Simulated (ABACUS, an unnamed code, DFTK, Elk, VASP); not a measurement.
# BN: energy against volume and a worked fit

```yaml
crystal:
  lattice:
    - [0.00000, 1.81300, 1.81300]
    - [1.81300, 0.00000, 1.81300]
    - [1.81300, 1.81300, 0.00000]
  atoms:
    - { symbol: N, position: [0.25000, 0.25000, 0.25000] }
    - { symbol: B, position: [0.00000, 0.00000, 0.00000] }
```

The cell is a database's computed one, not the measured one.

The cell was scaled at fixed shape and fractions and run with VASP, PBE PAW files B, N, 520 eV; PBE, k mesh 13 × 13 × 13 on the cell of 2 atoms, fermi-dirac occupations of 0.05 eV, no spin polarisation, no spin-orbit coupling. Energies are those that the program minimises, any entropy of the smearing included.

| V (Å³/atom) | energy over the lowest row (meV/atom) |
| --- | --- |
| 5.6017 | 27.71 |
| 5.7209 | 11.96 |
| 5.8401 | 2.93 |
| 5.9593 | 0.00 |
| 6.0785 | 2.62 |
| 6.1977 | ? |
| 6.3168 | 22.57 |

Question: Fit the third-order Birch-Murnaghan form, give V0, B0 and B′, and predict the energy left open.

Answer: With y = (V0/V)^(2/3), E = E0 + (9 V0 B0/16) [(y - 1)³ B′ + (y - 1)² (6 - 4y)]. Least squares through the rows shown give V0 = 5.9607 Å³/atom, E0 = 0.00 meV, B0 = 372.6 GPa (1 eV/Å³ = 160.218 GPa) and B′ = 3.71, with a largest miss of 0.01 meV. At V = 6.1977 the form with these constants gives 10.31 meV; the run gave 10.28 meV an atom. Other set-ups at this level, from all their volumes (Å³/atom, GPa): ABACUS, PseudoDojo NC SR 0.4.1 PBE standard, plane waves: V0 5.947, B0 371.2; the unnamed code, unnamed-code PAW (earlier soft set): V0 5.950, B0 371; DFTK, PseudoDojo SR PBE 0.4.1 standard (PBE): V0 5.947, B0 371.2; Elk, all-electron APW+lo, large basis: V0 5.955, B0 372.1. Measured volume: 5.906 Å³/atom at 295 K (arxiv:cond-mat/0702656), so the fit lies +0.9 % from it. Measured modulus: 395 GPa at 300 K (arxiv:1208.3664), so the fit lies -5.7 % from it. The runs are for a static lattice.

The high modulus reflects the dense network of short, strong, partly polar sp³ bonds in zincblende BN. Both elements bind through compact 2p shells with no p core beneath them, so the bonds are short and resist compression. The energy rises faster on compression than on expansion, as overlap repulsion grows more steeply than bonding weakens.

The set-ups differ from one another by much less than they do from the measured volume and modulus, which points to the functional rather than the pseudopotentials or basis. PBE tends to underbind such solids, giving too large a cell and too soft a lattice. The two errors are linked: with a positive B′, part of the missing stiffness comes simply from evaluating the modulus at an expanded volume. Zero-point motion, appreciable for such light atoms, would expand and soften the lattice further, so agreement with experiment would probably worsen once it was included. The close prediction of the open energy supports interpolation within the sampled range, but doesn't test the fit at high pressure.

Run times:

|  | VASP | ABACUS | unnamed code | DFTK | Elk |
| --- | --- | --- | --- | --- | --- |
| wall time | – | – | 6.6 s | – | – |
| run on | – | – | 1 thread | – | – |
| processor | – | – | Intel Xeon at 2.3 GHz | – | – |
| launch command | `mpirun -np 1 vasp_std > vasp.out` | `OMP_NUM_THREADS=1 mpirun -np 4 abacus > log` | not recorded | `julia --threads=1 run.jl` | `OMP_NUM_THREADS=4 elk` |

Each run was timed once on a host shared with other jobs, which can slow it. The unnamed code's time covers its whole scan over volumes. A time includes anything else that the run computed. The unnamed code was a development build.
